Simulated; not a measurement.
**CuO (Tenorite): the effect of strain**

The system is CuO (Tenorite).

```
Cu O
1.0
     2.25086   -1.64486    0.00000
     2.25086    1.64486    0.00000
    -0.82613    0.00000    5.05944
Cu O
2 2
Direct
  0.49680 0.00320 0.50000
  0.00320 0.49680 0.00000
  0.40560 0.57140 0.75370
  0.57140 0.40560 0.25370
```

Alike in all runs:

* Program: an electronic-structure code
* Task: relaxation of the atoms
* Functional: PBE
* Potentials or basis: built-in PAW
* Cutoff: 420 eV (not typed: the program's choice for these potentials)
* k mesh: 8 × 8 × 5
* Occupations: fermi-dirac, width 0.05 eV
* Spin: no spin polarisation
* Kind of strain: biaxial

Each run relaxes the cell or the atoms first.

```csv
strain,pressure (GPa)
-0.04,22.0
-0.02,13.6
-0.01,9.9
0,6.7
0.01,?
0.02,1.0
0.04,-3.6
```

Problem. What does the run with strain 0.01 give?

Solution. Pressure 3.6 GPa.

Worked out: A parabola through the other rows of the pressure, of slope -287 GPa per unit of strain there, gives 3.6 GPa, against the run's 3.6.

Caveats: the run has no spin polarisation; the thresholds are loose for stress.

Run times: 7 timed runs behind this (PBE relaxation; inputs of 4 atoms) needed 11 to 16 s of wall time each (median 12 s), on 2 threads of Intel Xeon 6975P-C (Granite Rapids). The hosts were shared, so the times are rough. The program was a development build.
